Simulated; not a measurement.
A relaxation computed with an electronic-structure code, from input to last step.

```yaml
crystal:
  lattice:
    - [5.3623310064, 0.0, 0.0]
    - [0.0, 5.3623310064, 0.0]
    - [0.0, 0.0, 3.2671043787]
  atoms:
    - { symbol: Zr, position: [0.2965720819, 0.2965720819, 0.0] }
    - { symbol: Zr, position: [0.7034279181, 0.7034279181, 0.0] }
    - { symbol: Zr, position: [0.7965720819, 0.2034279181, 0.5] }
    - { symbol: Zr, position: [0.2034279181, 0.7965720819, 0.5] }
    - { symbol: "N", position: [0.0, 0.0, 0.0] }
    - { symbol: "N", position: [0.5, 0.5, 0.5] }
basis:
  ecutwfc: 500
kpoints:
  mp_grid: { grid: [8, 8, 10] }
hamiltonian:
  xc: r2scan
scf:
  occupations: { method: gaussian, width: 0.1 }
output:
  forces: true
  stress: true
  eigenvalues: true
relax:
  adjacent_minimum: "off"
  f_tol: 0.01
  max_steps: 30
  cell: { stress_tol: 0.1, fix: [volume] }
```

```bash
dft run input.yaml --threads 1 --pin off --max-ram 2560MiB --backend cpu --events-out ev --progress --plain --runs-dir out
```

The calculation used an electronic-structure code, DFT r2SCAN, scalar-relativistic, plane waves, PAW.

The volume is held at 0.97 times that of the relaxed cell.

Of 5 frames 4 are shown, positions in Å and forces in eV/Å; the SCF threshold varies from step to step. Steps run on the plane waves of an earlier cell, with a Pulay correction in the pressure. The basis is chosen afresh for the last frame, the zero of the energies, and at times for earlier ones too; energy and pressure step there, also at an unchanged geometry.

```xyz
6
Lattice="5.3623 0.0000 0.0000 0.0000 5.3623 0.0000 0.0000 0.0000 3.2671" Properties=species:S:1:pos:R:3:forces:R:3 pbc="T T T" step=1 free_energy_over_end_meV_per_atom=0.13 pressure_GPa=6.03
Zr    1.5903    1.5903    0.0000   -0.0500   -0.0500    0.0000
Zr    3.7720    3.7720    0.0000    0.0500    0.0500    0.0000
Zr    4.2715    1.0908    1.6336   -0.0500    0.0500    0.0000
Zr    1.0908    4.2715    1.6336    0.0500   -0.0500    0.0000
N     0.0000    0.0000    0.0000    0.0000    0.0000    0.0000
N     2.6812    2.6812    1.6336    0.0000    0.0000    0.0000
6
Lattice="5.3619 0.0000 0.0000 0.0000 5.3619 0.0000 0.0000 0.0000 3.2676" Properties=species:S:1:pos:R:3:forces:R:3 pbc="T T T" step=2 free_energy_over_end_meV_per_atom=0.02 pressure_GPa=5.96
Zr    1.5870    1.5870    0.0000   -0.0013   -0.0013    0.0000
Zr    3.7749    3.7749    0.0000    0.0013    0.0013    0.0000
Zr    4.2680    1.0940    1.6338   -0.0013    0.0013    0.0000
Zr    1.0940    4.2680    1.6338    0.0013   -0.0013    0.0000
N     0.0000    0.0000    0.0000    0.0000    0.0000    0.0000
N     2.6810    2.6810    1.6338    0.0000    0.0000    0.0000
6
Lattice="5.3569 0.0000 0.0000 0.0000 5.3569 0.0000 0.0000 0.0000 3.2737" Properties=species:S:1:pos:R:3:forces:R:3 pbc="T T T" step=3 free_energy_over_end_meV_per_atom=0.01 pressure_GPa=5.93
Zr    1.5853    1.5853    0.0000   -0.0012   -0.0012    0.0000
Zr    3.7716    3.7716    0.0000    0.0012    0.0012    0.0000
Zr    4.2638    1.0932    1.6368   -0.0012    0.0012    0.0000
Zr    1.0932    4.2638    1.6368    0.0012   -0.0012    0.0000
N     0.0000    0.0000    0.0000    0.0000    0.0000    0.0000
N     2.6785    2.6785    1.6368    0.0000    0.0000    0.0000
6
Lattice="5.3592 0.0000 0.0000 0.0000 5.3592 0.0000 0.0000 0.0000 3.2709" Properties=species:S:1:pos:R:3:forces:R:3 pbc="T T T" step=5 free_energy_over_end_meV_per_atom=0.00 pressure_GPa=5.94
Zr    1.5860    1.5860    0.0000    0.0000    0.0000    0.0000
Zr    3.7732    3.7732    0.0000    0.0000    0.0000    0.0000
Zr    4.2656    1.0936    1.6354    0.0000    0.0000    0.0000
Zr    1.0936    4.2656    1.6354    0.0000    0.0000    0.0000
N     0.0000    0.0000    0.0000    0.0000    0.0000    0.0000
N     2.6796    2.6796    1.6354    0.0000    0.0000    0.0000
```

Time: 2.3 min on 1 thread of Intel(R) Xeon(R) Platinum 8375C CPU @ 2.90GHz (Ice Lake), on a shared host, peak memory 0.75 GiB.